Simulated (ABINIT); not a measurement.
The system is BeSe.

```
Se Be
1.0
     0.00000    2.53500    2.53500
     2.53500    0.00000    2.53500
     2.53500    2.53500    0.00000
Se Be
1 1
Direct
  0.75000 0.75000 0.75000
  0.00000 0.00000 0.00000
```

Program: ABINIT 10.8.3 (patched build). Alike in all runs: task band structure; no spin polarisation; cell as given; k mesh 9 × 9 × 9; smearing fermi-dirac 0.05 eV.

Order these runs on this cell by their band gap on the k mesh, lowest first.
A. level r2SCAN; potentials or basis JTH PAW PBE v2.0; cutoff (eV) 626; fine-grid cutoff 1224.51 eV
B. level LDA; potentials or basis JTH PAW LDA v2.0; cutoff (eV) 517; fine-grid cutoff 1034.03 eV
C. level TB-mBJ; potentials or basis JTH PAW LDA v2.0; cutoff (eV) 626; fine-grid cutoff 1224.51 eV

B (2.46 eV), A (3.07 eV), C (3.59 eV).

Caveats: the mesh misses the band edges, which the band path finds closer together (some runs); the constant c of TB-mBJ comes from the pseudo density here, which moves gaps by up to 0.3 eV between sets of potentials (some runs).

Wall time of the runs with 2 atoms in the input: LDA band structure, 26 s; r2SCAN band structure, 2.2 min; TB-mBJ band structure, 3.8 min. They ran on one thread of Arm Neoverse V2. Launch command: `abinit run.abi > log 2>&1`. The times give a sense of scale, and aren't a controlled comparison. The hosts were shared with other jobs.
